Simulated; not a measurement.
The system is HgTe.

```
CELL_PARAMETERS angstrom
4.65544 0.00000 0.00000
-2.32772 4.03173 0.00000
0.00000 0.00000 10.42319
ATOMIC_POSITIONS crystal
Hg 0.68386 0.00000 0.33333
Hg 0.00000 0.68386 0.66667
Hg 0.31614 0.31614 0.00000
Te 0.51443 0.00000 0.83333
Te 0.00000 0.51443 0.16667
Te 0.48557 0.48557 0.50000
```

Measurements of this composition are mostly on another form, of space group No. 216.

Base run:

```yaml
Program: an electronic-structure code
Functional: HSE06
Potentials_or_basis: built-in PAW
Cutoff: 420 eV
Density_cutoff: 1680 eV
k_mesh: 6 × 6 × 2
Occupations: fixed
Spin: no spin polarisation
```

Its results: band gap on the k mesh 1.16 eV, indirect (least direct gap 1.37 eV); largest force 0.145 eV/Å.

Question: The run is repeated on the same cell with these changes: functional from HSE06 to PBE0; level from hse06 to pbe0. What comes out?

Answer: Band gap on the k mesh 1.74 eV, indirect (least direct gap 1.95 eV); largest force 0.167 eV/Å.

Caveats: spin-orbit coupling is left out, which moves the levels of the heavy elements; the PAW data sets come from PBE, with cores solved anew for the run's functional, which leaves a small shift of forces and pressure.

Not every run made on this cell is shown here.

Wall time of the runs with 6 atoms in the input: PBE0 band structure, 85 s; HSE06 band structure, 89 s. They ran on one NVIDIA H100 GPU, with 2 threads of AMD EPYC 7R13 (Zen 3). This isn't a like-for-like benchmark. The hosts were shared, so the times are rough. The program was a development build.
